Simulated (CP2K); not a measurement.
MnSe:

```
Se Mn
1.0
     4.11536    0.00000    0.00000
     2.05768    3.56401    0.00000
     2.05768    1.18800    3.36018
Se Mn
1 1
Direct
  0.75000 0.75000 0.75000
  0.00000 0.00000 0.00000
```

Program: CP2K 2026.2. Alike in all runs: task band structure; spin collinear, ferromagnetic start; cell as given; k mesh 8 × 8 × 8.

**Question.** Order these runs on this cell by their pressure, lowest first.
A. level PBEsol; potentials or basis POTENTIAL_UZH Se GTH-PBE-q6, Mn GTH-PBE-q15; TZVP-MOLOPT-PBE-GTH basis; smearing fermi-dirac 0.01 eV; points a segment of the path (NPOINTS) 10; bands added on the path 6; CUTOFF of the grids 450 Ry
B. level r2SCAN; potentials or basis POTENTIAL_UZH Se GTH-SCAN-q6, Mn GTH-SCAN-q15; TZVP-MOLOPT-SCAN-GTH basis; smearing fermi-dirac 0.1 eV; points a segment of the path (NPOINTS) 8; bands added on the path 6; CUTOFF of the grids 675 Ry
C. level LDA; potentials or basis GTH_POTENTIALS Se GTH-PADE-q6, Mn GTH-PADE-q15; TZVP-MOLOPT-PBE-GTH basis; smearing fermi-dirac 0.05 eV; points a segment of the path (NPOINTS) 10; bands added on the path 4; CUTOFF of the grids 450 Ry

**Answer.** C (-1.8 GPa), A (1.7 GPa), B (4.1 GPa).

Caveats: the basis of atomic orbitals isn't converged, which shifts pressures, moduli and gaps; a cell with one magnetic atom can't hold antiferromagnetic order, which such compounds often take; the potentials were made for another functional, which shifts forces and pressure (some runs).

Runs at the PBE level aren't shown here.

Wall times with 2 atoms in the input: LDA band structure, 65 s; PBEsol band structure, 73 s; r2SCAN band structure, 2.1 min. They ran on 2 threads of Intel Xeon 6975P-C (Granite Rapids). Launch command: `OMP_NUM_THREADS=2 cp2k.psmp -i mnse_bands.inp -o mnse_bands.out`. The times give a sense of scale, and aren't a controlled comparison. The hosts were shared with other jobs, which can slow a run.
